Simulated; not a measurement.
## NbP2 under pressure: fit and missing row

NbP2, C2/m, a = 8.818 Å, b = 3.240 Å, c = 7.495 Å, β = 118.9°. The structure is a Materials Project entry; whether it is the stable form wasn't checked. The program: PBEsol, PAW, 420 eV, Γ-centred 12×12×6 mesh on 6 atoms, Gaussian smearing 0.10 eV; no spin polarisation. Cell and atoms are relaxed at each pressure, and no other structure is tried, so the rows at high pressure may lie past a change of phase.

| V (Å³/atom) | P (GPa) |
| --- | --- |
| ? | 40.00 |
| 14.137 | 19.99 |
| 14.790 | 9.99 |
| 15.175 | 5.01 |
| 15.434 | 2.00 |
| 15.619 | -0.01 |
| 15.817 | -2.03 |

Task: Take V0 = 15.619 Å³/atom, count pressures from its P0 = -0.01 GPa, fit the third-order Birch–Murnaghan form to the other rows, and predict the missing volume.

Result: With the Eulerian strain f = ½[(V0/V)^(2/3) − 1] and y = (P − P0)/[3f(1 + 2f)^(5/2)], the form is the line y = B0 + 1.5 B0 (B0′ − 4) f. Rows (f, y): 0.03436, 164.3; 0.01851, 164.4; 0.00971, 164.2; 0.00399, 164.6; -0.00418, 164.5. Means f = 0.01248, y = 164.40; Σ(Δf)² = 0.0008724, ΣΔfΔy = -0.004998; the slope is their ratio. y = 164.5 − 5.729 f GPa, so B0 = 164.5 GPa and B0′ = 4 + 2 × (-5.729)/(3 × 164.5) = 3.98. P = 40.00 GPa is met at f = 0.06094 (y = 164.15), so V = V0 (1 + 2f)^(−3/2) = 13.144 Å³/atom. The run gave 13.131 Å³/atom, so the fit is 0.013 Å³/atom too high, 0.48 % of the span of the series, against an rms of 0.0002 Å³/atom on the fitted rows. The row lies outside the fitted range. A fourth-order term fitted to the same rows gives P = 40.40 GPa at this row's volume (the line 40.31, the run 40.00), no gain.

Cost: 7 of the runs behind this (inputs of 6 atoms) took 48 to 90 s of wall time each (median 67 s), on one thread of AMD EPYC 9R45 (Zen 5). For example: PBEsol cell relaxation, 90 s. Launch command: `dft run input.yaml --threads 1 --pin off --max-ram 2560MiB --backend cpu --events-out ev --progress --plain --runs-dir out`. The hosts were shared, so the times are rough. The program was a development build.
